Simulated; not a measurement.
The system is ZrO2.

```
CELL_PARAMETERS angstrom
4.86771 0.00000 0.00000
0.00000 4.86771 0.00000
0.00000 0.00000 3.25880
ATOMIC_POSITIONS crystal
Zr 0.50000 0.50000 0.50000
Zr 0.00000 0.00000 0.00000
O 0.30560 0.69440 0.00000
O 0.80560 0.80560 0.50000
O 0.19440 0.19440 0.50000
O 0.69440 0.30560 0.00000
```

Measurements of this composition are mostly on another form, of space group No. 14.

Base run:

```yaml
Program: an electronic-structure code
Functional: PBEsol
Potentials_or_basis: built-in PAW
Cutoff: "420 eV (not typed: the program's choice for these potentials)"
k_mesh: 5 × 5 × 6
Occupations: fermi-dirac, width 0.05 eV
Spin: no spin polarisation
Hubbard_terms: Zr d U = 3 eV
```

Its results: band gap on the k mesh 4.00 eV, direct; pressure 0.3 GPa; largest force 0.082 eV/Å.

**Question.** After a change of settings the same cell gave: band gap on the k mesh 4.32 eV, direct; pressure 2.7 GPa; largest force 0.090 eV/Å. Which change was it?
A. hubbard terms from Zr d U = 3 eV to none; hubbard projectors from ortho-atomic (the default) to none
B. hubbard terms from Zr d U = 3 eV to Zr d U = 5 eV
C. hubbard terms from Zr d U = 3 eV to Zr d U = 6 eV
D. functional from PBEsol to PBE; hubbard terms from Zr d U = 3 eV to none; hubbard projectors from ortho-atomic (the default) to none

**Answer.** B.

Caveats: odd divisions of the mesh miss points on the zone boundary, where band edges often lie, so the gap on the mesh can be too wide; the PAW data sets come from PBE, with cores solved anew for the run's functional, which leaves a small shift of forces and pressure.

Time and hardware: 8 timed runs behind this (inputs of 6 atoms) needed 4.1 to 9.2 s of wall time each (median 5.5 s), on 2 threads of Arm Neoverse V2. For example: PBE band structure, 9.2 s. Launch command: `dft run input.yaml --threads 2 --pin off --max-ram 5632MiB --backend cpu --events-out ev --progress --plain --runs-dir out`. The hosts were shared, and the program was a development build.
